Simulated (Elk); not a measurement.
TaSeS under changes of volume

One of the cells (21.778 Å³/atom); the others are scaled copies at fixed shape and fractional positions:

```
CELL_PARAMETERS angstrom
3.43333 0.00000 0.00000
-1.71666 2.97335 0.00000
0.00000 0.00000 6.39995
ATOMIC_POSITIONS crystal
Ta 0.00000 0.00000 0.01060
Se 0.66667 0.33333 0.74391
S 0.33333 0.66667 0.24549
```

The cell comes from a database or a generator and needn't be the stable form of this composition.

```yaml
Program: Elk 11.2.3 (patched build)
Functional: RPBE
Potentials_or_basis: APW+lo converged
rgkmax: 10
k_mesh: 6 × 6 × 3
Occupations: fermi-dirac, width 0.05 eV
Spin: no spin polarisation
```

```csv
volume (Å³/atom),energy over the lowest point (meV/atom),largest force (eV/Å)
20.471,51.58,0.952
20.907,28.00,0.605
21.342,12.04,0.283
21.778,2.94,0.119
22.213,0.00,0.395
22.649,2.67,0.651
23.085,?,?
```

**Question.** What does the run at 23.085 Å³/atom give?

**Answer.** Energy over the lowest point 10.36 meV/atom; largest force 0.888 eV/Å.

Worked out: A Birch-Murnaghan fit of order 3 (a polynomial in V^(-2/3)) to the other rows has its minimum at 22.22 Å³/atom with B0 = V·E''(V) = 105 GPa and B' = 4.2 at fixed shape and positions, which overstates the stiffness. It gives 10.39 meV/atom at 23.085 Å³/atom, against the run's 10.36.

Energies are extrapolated to zero smearing.

Caveats: this functional lacks dispersion, which binds the layers, so the pressure and a relaxed spacing across them are unreliable; forces at this basis size can be off by some per cent; some core charge leaks from the spheres.

Timing: 7 timed runs behind this (RPBE equation of state; inputs of 3 atoms) took 4.7 to 5.9 min of wall time each (median 5.1 min), on 4 threads of Arm Neoverse V1. The hosts were shared with other jobs.
